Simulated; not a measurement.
## ZrRu2 (P6_3/mmc)

Method: DFT PBE, scalar-relativistic, plane waves, PAW.

Cutoff 420 eV; k points 9×9×4 on the computed 12-atom cell (Γ-centred); Gaussian smearing, width 0.10 eV; no spin polarisation.

The structure is relaxed at this level of theory with its symmetry kept. Whether it is the stable form of this composition wasn't checked.

It takes space group P6_3/mmc (No. 194, hexagonal). The conventional cell has a = 5.173 Å, b = 5.173 Å, c = 8.585 Å, α = 90.00°, β = 90.00°, γ = 120.00°. Zr (site symmetry 3m) has 12 Ru at 3.03 to 3.08 Å and 4 Zr at 3.14 to 3.20 Å as nearest neighbours. Ru (site symmetry mm2) has 6 Ru at 2.51 to 2.66 Å as nearest neighbours. Around Ru (site symmetry -3m) lie 6 Ru at 2.64 Å.

| Property | Result |
| --- | --- |
| Volume per atom | 16.58 Å³ |
| Formation energy from the elements' standard states (uncorrected) | -0.372 eV/atom |
| Kohn–Sham band gap | none (metal) |
| Density of states at the Fermi level | 11.03 states/eV per cell |
| Löwdin character within 0.5 eV of the Fermi level | Ru 4d 67 %, Zr 4d 25 % |
| Bulk modulus | 218 GPa |
| Its pressure derivative | 4.4 |

Cost: 11 of the runs behind this (inputs of 2 to 12 atoms) took 5.1 s to 2.3 min of wall time each (median 2 min), on 1 to 4 threads (processor not recorded). Of these: PBE cell relaxation, 1.9 min on 2 threads; PBE fixed-volume relaxation (7 runs), 1.9 to 2.3 min each on 2 threads. Each time covers all that its run computed. The program was a development build.
